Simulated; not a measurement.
ZnS with Sn replacing Zn: field gradients at two levels of theory

Cell: a supercell of ZnS (space group P6_3mc) built from an entry of the Crystallography Open Database (COD), with the ions relaxed around the defect (PBE).

```xyz
48
Lattice="7.6454 0.0000 0.0000 -5.7340 9.9317 0.0000 0.0000 0.0000 12.5200" Properties=species:S:1:pos:R:3 pbc="T T T"
Zn   -0.0266   -0.0736   -0.1416
Zn   -1.8443    3.2808    0.0242
Zn   -3.7918    6.6205    0.0127
Zn    3.8043    0.0030    0.0014
Zn    1.9772    3.3515   -0.1180
Zn    0.0034    6.6166   -0.0026
Zn   -0.0810    0.0082    6.3408
Zn   -2.0959    3.4006    6.3632
Zn   -3.8779    6.6788    6.2266
Zn    3.7576    0.0357    6.2392
Zn    1.8574    3.3742    6.3433
Zn   -0.0553    6.6436    6.2426
Sn    0.5078    1.9272    3.3088
Zn   -1.8758    5.4027    3.1387
Zn   -3.8455    8.7942    3.0996
Zn    3.9610    2.2546    3.1128
Zn    1.9639    5.6416    3.1179
Zn   -0.1373    8.7452    3.1220
Zn    1.8824    1.1194    9.3878
Zn   -0.0320    4.4287    9.3847
Zn   -1.9322    7.7513    9.3794
Zn    5.6874    1.1146    9.3862
Zn    3.8195    4.4803    9.4241
Zn    1.8868    7.6814    9.3586
S    -0.1140   -0.4032    2.1392
S    -1.6884    3.2004    2.3771
S    -3.7110    6.6169    2.3447
S     3.7683    0.0409    2.3454
S     2.2859    3.5707    2.1571
S    -0.0279    6.5542    2.3358
S    -0.0380   -0.0204    8.6647
S    -1.9672    3.3368    8.6753
S    -3.8305    6.6490    8.5628
S     3.7840    0.0207    8.5790
S     1.9169    3.3525    8.6687
S    -0.0409    6.6252    8.5766
S    -0.1462    2.2868    5.8833
S    -1.9748    5.5467    5.4745
S    -3.9080    8.8915    5.4521
S     3.7281    2.2516    5.4627
S     1.8637    5.5506    5.4622
S    -0.0640    8.8566    5.4645
S     1.8933    1.1063   11.7350
S     0.0235    4.4152   11.7251
S    -1.8970    7.7391   11.7252
S     5.7125    1.0925   11.7267
S     3.9258    4.4346   11.7319
S     1.9288    7.6368   11.6778
```

Atoms are numbered from 1 in the order listed; like atoms form one site, named after its first atom.

First run. The numbers come from a DFT calculation (PBE, plane waves and PAW, scalar-relativistic, 420 eV cutoff, Γ-centred 3×2×2 k-points, Fermi–Dirac smearing 0.01 eV).

| site | atom | V_zz (10²¹ V/m²) | η |
| --- | --- | --- | --- |
| Zn2 | 2 | 0.95 | 0.61 |
| Sn | 13 | 6.10 | 0.20 |
| Zn16 | 16 | 0.89 | 0.76 |
| S25 | 25 | -5.20 | 0.05 |
| S26 | 26 | 1.97 | 0.70 |
| S28 | 28 | 0.38 | 0.76 |
| S29 | 29 | -5.10 | 0.09 |
| S37 | 37 | -5.03 | 0.25 |
| S39 | 39 | 0.48 | 0.84 |
| S40 | 40 | 1.06 | 0.53 |
| S41 | 41 | 0.93 | 0.19 |
| S42 | 42 | 0.86 | 0.64 |
| S43 | 43 | 0.90 | 0.85 |
| S44 | 44 | -0.40 | 0.80 |

Second run. The same atoms and settings, except that the functional is r2SCAN and the cutoff is 500 eV.

(1) Given the first result, estimate the second.

## Answers

(1) 

```tsv
site	atom	V_zz	η	change of V_zz
Zn2	2	0.99	0.60	+0.04
Sn	13	4.61	0.25	-1.49
Zn16	16	0.87	0.77	-0.02
S25	25	-4.73	0.05	+0.47
S26	26	2.33	0.57	+0.36
S28	28	0.41	0.77	+0.03
S29	29	-4.71	0.08	+0.39
S37	37	-4.57	0.31	+0.46
S39	39	0.49	0.71	+0.01
S40	40	1.04	0.56	-0.02
S41	41	0.89	0.13	-0.04
S42	42	0.82	0.58	-0.04
S43	43	0.84	0.79	-0.06
S44	44	-0.40	0.66	0.00
```

The largest change of V_zz is on Sn, from 6.10 to 4.61. In per cent, |V_zz| changes by -2 to +4 on Zn, -25 on Sn, -9 to +18 on S (all sites that start above 0.5). The table leaves out 34 of the 48 sites, with |V_zz| up to 2.09; their tensors move by 0.05 at most along any direction. The statements above cover all sites. Isomer shifts (Sn against SnO₂, from the density at the nucleus and a line fitted to measured compounds for each functional; the lines scatter by about 0.1 mm/s, so smaller changes between functionals mean little): Sn 3.80 → 3.82 mm/s.

The defect repeats with the cell of 48 atoms, so it feels its images: sites between two images don't show the values beside a lone defect, and zeros or small values of η there can come from the images' arrangement. S and Zn carry a gradient in the pure host already, so the values there aren't the defect's effect alone. Without spin–orbit coupling (the program notes it for Sn) the gradients can shift by some per cent, and by up to a factor of two, as the program warns.
For the second run: With these PAW files V_zz is typically within 2 to 3 % of all-electron values, but misses above 10 % occur on Sn, Zn.

Run times: of two timed runs behind this (inputs of 48 atoms), the shorter needed 5.1 min of wall time and the longer 12 min, on 4 threads of Arm Neoverse V1. Launch command: `dft run input.yaml --threads 4 --pin off --max-ram 8192MiB --backend cpu --events-out ev --progress --plain --runs-dir out`. The machines were shared, so the times are rough. The program was a development build.
